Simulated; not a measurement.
Here is a calculation.

Contents of input.yaml:

```yaml
crystal:
  lattice:
    - [2.1432990152, -5.2837738283, 0.0]
    - [2.1432990152, 5.2837738283, 0.0]
    - [0.0, 0.0, 3.83365494]
  atoms:
    - { symbol: "Y", position: [0.865991, 0.143773, 0.250644] }
    - { symbol: "Y", position: [0.134138, 0.8623, 0.743761] }
    - { symbol: Si, position: [0.577207, 0.432471, 0.243376] }
    - { symbol: Si, position: [0.430806, 0.585158, 0.735821] }
hamiltonian:
  xc: pbe
  pseudopotentials: { kind: paw }
kpoints:
  mp_grid: { grid: [7, 7, 7] }
scf:
  occupations: { method: fermi_dirac, width: 0.05 }
output:
  forces: true
  stress: true
  eigenvalues: true
```

Potentials or basis: built-in PAW.

Launch:

```bash
$ dft run input.yaml --threads 2 --pin off --max-ram 5120MiB --backend cpu --events-out ev --progress --plain --runs-dir out
```

Estimate the pressure.

0.3 GPa.

Predict the band gap on the k mesh.

none (metal or under the smearing width).

Stress tensor (GPa, compression positive):
```
 0.27 -0.20 -0.02
-0.20  0.15 -0.02
-0.02 -0.02  0.55
```
